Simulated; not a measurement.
## CrF3, single point

The cell (8 atoms) is CrF3 as an experimental structure (space group R-3c). Source: COD entry 2102654; it may be a high-temperature, high-pressure or metastable form.

Level of theory: DFT, PBE, PAW, plane waves, scalar-relativistic (development build ahead of 0.2.0).

The input:

```yaml
crystal:
  lattice:
    - [2.4296506, 1.40275943, 4.41097]
    - [-2.4296506, 1.40275943, 4.41097]
    - [0.0, -2.80551885, 4.41097]
  atoms:
    - { symbol: Cr, position: [0.5, 0.5, 0.5], spin: 0.6 }
    - { symbol: Cr, position: [0.0, 0.0, 0.0], spin: 0.6 }
    - { symbol: F, position: [0.3838, 0.1162, 0.75] }
    - { symbol: F, position: [0.75, 0.3838, 0.1162] }
    - { symbol: F, position: [0.1162, 0.75, 0.3838] }
    - { symbol: F, position: [0.6162, 0.8838, 0.25] }
    - { symbol: F, position: [0.25, 0.6162, 0.8838] }
    - { symbol: F, position: [0.8838, 0.25, 0.6162] }
magnetization:
  spin_polarized: true
hamiltonian:
  xc: pbe
  pseudopotentials: { kind: paw }
basis:
  ecutwfc: 420
kpoints:
  mp_grid: { grid: [5, 5, 5] }
scf:
  occupations: { method: gaussian, width: 0.03 }
  lower_state_search: "off"
output:
  forces: true
  stress: true
```

Output (shortened):

```
Pseudopotentials: kind: paw
Pseudopotential: Cr, paw, valence charge 14, recommended cutoff 420 eV (normal), Cr.paw
Pseudopotential: F, paw, valence charge 7, recommended cutoff 420 eV (normal), F.paw
Functional definition: PBE
Crystal: 8 atoms, lattice volume = 90.201 Å³
Basis set: ecut = 420 eV, 1767 PW (Γ), exchange–correlation on 72×72×72 points (8 copies of the dense FFT grid, shifted against one another)
Bands: 44, of which v1, the nominal top of the filled ones, is band 35 counted from 1 (34 counted from 0)
Symmetry: 12 space group operations
Space group: R-3c (ITA 167), of the structure as read, at distance tolerance 4.5e-5 Å
Magnetic group: BNS 167.103 (UNI 1333), of the structure as read, at distance tolerance 4.5e-5 Å
k-points: 19 of 125
Non-local potential: Cr, projectors of the file, l = 0: 3, l = 1: 2, l = 2: 3, l = 3: 1
Non-local potential: F, projectors of the file, l = 0: 2, l = 1: 2, l = 2: 1
Initial density: superposition of atomic densities (chi_scale 0.1, normalization cell, long waves kept (reshape's long-wave potential 0.03 eV rms))
Starting moments: Σ|m| = 1.2 μB on 2 of 8 sites
Initial wavefunctions: pseudopotential atomic-orbital guess
Functional: x = pbe(κ = 0.804, μ = 0.2195149727645171), c = pbe(β = 0.06672455060314922)
SCF iter   1: F=—  HF=-11612.373509 eV  |F-HF|=—  |Δ(HF+E_count)|=         —  Δρ=1.28e-1 (↑1.28e-1 ↓1.11e-1)  dr2=5.05e1  dr2_m=1.87e-1  M=1.874 μB ∫|m|=1.884 μB  β_m=1.00  ethr=3.10e-3  ⟨swp⟩=6.9  Hψ=6133  notcnv=0
preconditioner: auto → Kerker (q_TF=auto, 2.615 Å⁻¹)  [metal: Δε(μ)=0.010 eV  Ē_g=10.613 eV  σ=0.030 eV  W_gap=0.18  n_scr=26 (ndim 8)  ℏωp=28.7 eV  f_vac=0.069  D(μ)=12.56/eV (n_scr^D=192)]
spin=Collinear: Kerker preconditioning applied to the charge; magnetization (m = ρ↑ − ρ↓) channel mixes plain (no charge-response kernel on spin).
SCF iter   2: F=—  HF=-11606.921681 eV  |F-HF|=—  |Δ(HF+E_count)|=    5.45e0  Δρ=6.78e-2 (↑6.30e-2 ↓6.78e-2)  dr2=1.13e0  dr2_m=2.97e0  M=4.235 μB ∫|m|=4.242 μB  β_m=1.00  ethr=3.10e-3  ⟨swp⟩=3.0  Hψ=3831  notcnv=0  defer=65
SCF iter   3: F=—  HF=-11607.792727 eV  |F-HF|=—  |Δ(HF+E_count)|=   8.71e-1  Δρ=4.84e-2 (↑4.84e-2 ↓4.80e-2)  dr2=5.99e-1  dr2_m=1.64e0  M=6.000 μB ∫|m|=6.028 μB  β_m=1.00  ethr=1.62e-3  ⟨swp⟩=2.0  Hψ=2874  notcnv=0  defer=70
SCF iter   4: F=—  HF=-11608.629718 eV  |F-HF|=—  |Δ(HF+E_count)|=   8.37e-1  Δρ=1.40e-2 (↑1.40e-2 ↓8.93e-3)  dr2=2.83e-1  dr2_m=1.29e-2  M=6.000 μB ∫|m|=6.073 μB  β_m=1.00  ethr=8.55e-4  ⟨swp⟩=2.9  Hψ=3664  notcnv=0  defer=103
SCF iter   5: F=—  HF=-11609.286776 eV  |F-HF|=—  |Δ(HF+E_count)|=   6.57e-1  Δρ=5.72e-3 (↑5.72e-3 ↓4.23e-3)  dr2=5.37e-2  dr2_m=3.09e-3  M=6.000 μB ∫|m|=6.088 μB  β_m=0.30  ethr=4.04e-4  ⟨swp⟩=2.1  Hψ=2383  notcnv=0  defer=103
Mixer restart at iter 5: flushing history
spin-set hold released at iteration 5 (site moments contracting): the magnetisation degrees of freedom join the quasi-Newton model from the next iteration; the mixer history was flushed
SCF iter   6: F=—  HF=-11609.671036 eV  |F-HF|=—  |Δ(HF+E_count)|=   3.84e-1  Δρ=3.53e-3 (↑3.53e-3 ↓3.51e-3)  dr2=2.80e-2  dr2_m=3.61e-3  M=6.000 μB ∫|m|=6.096 μB  β_m=0.65  ethr=7.66e-5  ⟨swp⟩=2.2  Hψ=2438  notcnv=0  defer=103
SCF iter   7: F=—  HF=-11610.077250 eV  |F-HF|=—  |Δ(HF+E_count)|=   4.06e-1  Δρ=4.70e-3 (↑4.70e-3 ↓2.26e-3)  dr2=2.96e-2  dr2_m=2.43e-3  M=6.000 μB ∫|m|=6.127 μB  β_m=0.57  ethr=4.00e-5  ⟨swp⟩=2.5  Hψ=3239  notcnv=0  defer=103
SCF iter   8: F=—  HF=-11610.072884 eV  |F-HF|=—  |Δ(HF+E_count)|=   4.37e-3  Δρ=1.15e-3 (↑1.15e-3 ↓1.07e-3)  dr2=3.61e-3  dr2_m=6.08e-4  M=6.000 μB ∫|m|=6.127 μB  β_m=0.78  ethr=4.00e-5  ⟨swp⟩=2.0  Hψ=2449  notcnv=0  defer=103
SCF iter   9: F=—  HF=-11610.074846 eV  |F-HF|=—  |Δ(HF+E_count)|=   1.96e-3  Δρ=3.44e-4 (↑3.44e-4 ↓3.35e-4)  dr2=9.50e-4  dr2_m=3.05e-6  M=6.000 μB ∫|m|=6.128 μB  β_m=0.89  ethr=5.16e-6  ⟨swp⟩=2.3  Hψ=2040  notcnv=0  defer=103
SCF iter  10: F=—  HF=-11610.075371 eV  |F-HF|=—  |Δ(HF+E_count)|=   5.25e-4  Δρ=2.16e-4 (↑2.16e-4 ↓1.06e-4)  dr2=8.62e-5  dr2_m=9.51e-6  M=6.000 μB ∫|m|=6.129 μB  β_m=0.95  ethr=1.36e-6  ⟨swp⟩=2.1  Hψ=2260  notcnv=0  defer=103
SCF iter  11: F=—  HF=-11610.075422 eV  |F-HF|=—  |Δ(HF+E_count)|=   5.14e-5  Δρ=7.88e-5 (↑7.88e-5 ↓5.10e-5)  dr2=7.34e-6  dr2_m=3.93e-7  M=6.000 μB ∫|m|=6.128 μB  β_m=0.83  ethr=1.23e-7  ⟨swp⟩=2.0  Hψ=2839  notcnv=0  defer=103
SCF iter  12: F=—  HF=-11610.075422 eV  |F-HF|=—  |Δ(HF+E_count)|=   2.08e-7  Δρ=1.79e-5 (↑1.39e-5 ↓1.79e-5)  dr2=7.34e-7  dr2_m=4.43e-8  M=6.000 μB ∫|m|=6.128 μB  β_m=0.92  ethr=1.05e-8  ⟨swp⟩=2.0  Hψ=2823  notcnv=0  defer=103
SCF iter  13: F=-11610.075424 eV  HF=-11610.075423 eV  |F-HF|=5.42e-8  |Δ(HF+E_count)|=   1.18e-6  Δρ=4.60e-6 (↑4.60e-6 ↓4.04e-6)  dr2=5.79e-8  dr2_m=4.99e-10  M=6.000 μB ∫|m|=6.128 μB  ethr=1.43e-10  ⟨swp⟩=2.1  Hψ=5726  notcnv=0
SCF 1 converged in 13 iterations: F = -11610.075424 eV  dr2 = 5.79e-8
  greatest PAW one-centre occupation: 1.000 electrons in one spin orbital (limit 2), on the Cr atom at site 1 (counted from 0), in its partial waves of l = 0
SCF converged after 13 iterations
Magnetization: 6.0000 μB (38.0000 up, 32.0000 down)
Absolute magnetization: 6.1420 μB (∫|ρ↑−ρ↓|, with the PAW one-centre terms)
Spin contamination: 0.0208 ħ² per cell (⟨S²⟩ above its minimum at these occupations)
Per-site moments (μB) at R_I (Å): [(2.3615, 0.7833), (2.3615, 0.7833), (0.0336, 0.7833), (0.0336, 0.7833), (0.0336, 0.7833), (0.0336, 0.7833), (0.0336, 0.7833), (0.0336, 0.7833)]
Free energy (F): -11610.075424 eV
Harris-Foulkes:  -11610.075423 eV  (|F-HF|=5.42e-8)
Internal energy: -11610.075424 eV  (E = F + TS)
E sigma→0 (E₀):  -11610.075424 eV
Fermi energy:    7.003703 eV
--- Per-component energies (eV) ---
  E_band       = -840.241618
  E_kinetic    = 1916.292457
  E_local      = -7365.243101  (includes V_loc(G=0)·N_el)
  E_nonlocal   = 602.669181
  E_hartree    = 2920.979914
  E_xc         = -753.056943
  E_vxc        = -963.102538  (∫ρ·V_xc dr)
  E_paw        = -3594.364418  (= ΣΔE_a)
  E_vpaw       = -872.831445  (= ΣTr[D̂ρ^β])
  E_aug_tail   = 0.013835  (compensation charges beyond the density's cutoff)
  E_ewald      = -5337.366348
  E_smearing   = -0.000000  (= −TS)
  E_closure    = -0.000000  (closes the sum)
  Σ components = -11610.075424   (vs F -11610.075424, Δ=0.00e0)
--- Forces (eV/Å), atoms counted from 1 ---
  atom   1  Cr     0.00000000     0.00000000     0.00000000
  atom   2  Cr     0.00000000     0.00000000     0.00000000
  atom   3  F      0.24554409    -0.00000000     0.00000000
  atom   4  F     -0.12277205     0.21264742    -0.00000000
  atom   5  F     -0.12277205    -0.21264742     0.00000000
  atom   6  F     -0.24554409     0.00000000    -0.00000000
  atom   7  F      0.12277205    -0.21264742     0.00000000
  atom   8  F      0.12277205     0.21264742    -0.00000000
  max |Σ_I F_I| component: 5.55e-17 eV/Å
--- Stress (GPa, compression-positive) ---
        7.763716       0.000000       0.000000
        0.000000       7.763716      -0.000000
       -0.000000      -0.000000       7.466902
  P = ⅓ Tr σ = 7.6648 GPa (76.648 kbar)
```

Among 13 converged runs of this cell from various starts and settings, this end is 3.1 meV/atom above the lowest found (antiferromagnetic, site moments Cr1 2.29, Cr2 -2.29 μB, total 0.00 μB per cell, a gap of 1.86 eV on the k-mesh).

A semilocal functional without U tends to delocalise d and f electrons, and can give a metal where the real compound is an insulator. Gaps of semilocal functionals run low against measured ones.

The run took 11 s on 2 threads of x86-64 server CPU (shared host), peak memory 0.46 GiB.
